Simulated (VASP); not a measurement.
Input of a VASP 6.6.1 run:

Contents of INCAR:

```
SYSTEM = InAg
ALGO = Normal
EDIFF = 1E-8
ENCUT = 520
GGA = PE
GGA_COMPAT = .FALSE.
ISIF = 2
ISMEAR = 1
IVDW = 3
LASPH = .TRUE.
LCHARG = .FALSE.
LEFG = .TRUE.
LMAXMIX = 4
LNONCOLLINEAR = .TRUE.
LORBIT = 11
LREAL = .FALSE.
LSORBIT = .TRUE.
LWAVE = .FALSE.
MAGMOM = 0 0 0 0 0 0
NELM = 80
PREC = Accurate
SIGMA = 0.1
```

File KPOINTS:

```
k-points
0
G
  6 6 6
  0 0 0
```

The input POSCAR:

```
InAg
1.0
    3.4387660000     -0.0013230000      0.0384620000
   -0.0013230000      3.4098310000      0.0625680000
    0.0384620000      0.0625680000      3.5488530000
In Ag
1 1
Direct
    0.5000000000      0.5000000000      0.5000000000
    0.0000000000      0.0000000000      0.0000000000
```

Potentials or basis: VASP PAW PBE potentials, release 64 (In_d, Ag).

The run is started by

```bash
$ cat potpaw_PBE.64/In_d/POTCAR potpaw_PBE.64/Ag/POTCAR > POTCAR
$ mpirun -np 1 vasp_ncl > vasp.out
```

Q: Estimate the dispersion energy per atom.

A: -0.191 eV.

Q: What does it give for the pressure?

A: 0.6 GPa.

Stress tensor (GPa, compression positive):
```
 1.30 -0.36 -0.20
-0.36  0.52  0.44
-0.20  0.44 -0.17
```

Cost: the VASP run behind this (2 atoms in its input) needed 3.7 min (wall time) on one MPI rank of Intel Xeon Platinum 8488C (Sapphire Rapids). The host was shared with other jobs, which can slow a run.
